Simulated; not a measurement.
Does relaxation matter for the field gradients of BaF2 with Cs replacing Ba?

Start: a supercell of BaF2 (fluorite type, Fm-3m) built from a computed structure from the Materials Project (it need not be an observed phase), with all atoms left at the host's positions.

```cif
data_CsBa7F16
_symmetry_space_group_name_H-M 'Fm-3m'
_symmetry_Int_Tables_number 225
_cell_length_a 12.4515
_cell_length_b 12.4515
_cell_length_c 12.4515
_cell_angle_alpha 90.000
_cell_angle_beta 90.000
_cell_angle_gamma 90.000
loop_
_atom_site_label
_atom_site_type_symbol
_atom_site_symmetry_multiplicity
_atom_site_Wyckoff_symbol
_atom_site_fract_x
_atom_site_fract_y
_atom_site_fract_z
Cs Cs 4 a 0.0000 0.0000 0.0000
Ba2 Ba 24 d 0.2500 0.2500 0.0000
Ba8 Ba 4 b 0.5000 0.5000 0.5000
F9 F 32 f 0.1250 0.1250 0.1250
F12 F 32 f 0.6250 0.3750 0.3750
```

One atom of each set is listed; the run and its k-mesh use a cell of 24 atoms with edges of 8.80, 8.80, 8.80 Å.

Level of theory: DFT, PBE, plane waves and PAW, scalar-relativistic, collinear spin, 420 eV cutoff, Γ-centred 3×3×3 k-points, Fermi–Dirac smearing 0.01 eV. Start moments as typed (μB): 1 on each Cs, none on the rest.

The largest force at the start is 0.57 eV/Å. Relaxing the ions at fixed cell moves them by 0.169 Å at most (atom 20, F) and 0.100 Å rms.

```csv
site,moved (Å),first shell before,first shell after,V_zz before (10²¹ V/m²),η before
Cs,0.000,8 F at 2.70 Å,8 F at 2.87 Å,0.00,–
Ba2,0.000,8 F at 2.70 Å,8 F at 2.64–2.71 Å,0.96,0.67
F9,0.169,"1 Cs at 2.70 Å, 3 Ba at 2.70 Å","3 Ba at 2.64 Å, 1 Cs at 2.87 Å",3.57,0.00
F12,0.039,4 Ba at 2.70 Å,4 Ba at 2.66–2.71 Å,0.32,0.00
```

Q: How do the gradients change?

A: 

```csv
site,V_zz after,η after,change of V_zz
Cs,0.00,–,0.00
Ba2,-3.11,0.71,-4.07
F9,2.87,0.00,-0.70
F12,1.53,0.00,+1.21
```

The largest change of V_zz is on Ba2, from 0.96 to -3.11. Small gradients that grow severalfold: F12 (0.32 to 1.53). In per cent, |V_zz| changes by -19 on F (all sites that start above 2). On Ba2 V_xx and V_yy change places (or their axes turn by over 50°), so the two values of η hide a larger change. V_zz changes sign on Ba2 (same axis). Other sites without a gradient aren't listed.

The defect repeats with the cell of 24 atoms, so it feels its images: sites between two images don't show the values beside a lone defect, and zeros or small values of η there can come from the images' arrangement. The defect cell has no gap above 0.1 eV on its mesh, so the values can hang on the smearing and the k-mesh. Without spin–orbit coupling (the program notes it for Ba and Cs) the gradients can shift by some per cent, and by up to a factor of two, as the program warns. The run lost most of its start moments on Cs; a state with other moments may lie lower.
Before: The neighbours have not yet relaxed around the defect (largest force 0.57 eV/Å), so a real crystal will differ.
After: The relaxation keeps the site symmetry m-3m of the start, so the impurity can't leave its site; a distortion that would localise the partly filled state isn't explored.

Time and hardware: of two timed runs behind this (inputs of 24 atoms), the shorter took 89 s of wall time and the longer 2.8 min, on one thread of Arm Neoverse V1. Launch command: `dft run input.yaml --threads 1 --pin off --max-ram 3072MiB --backend cpu --events-out ev --progress --plain --runs-dir out`. The machines were shared, so the times are rough. The program was a development build.
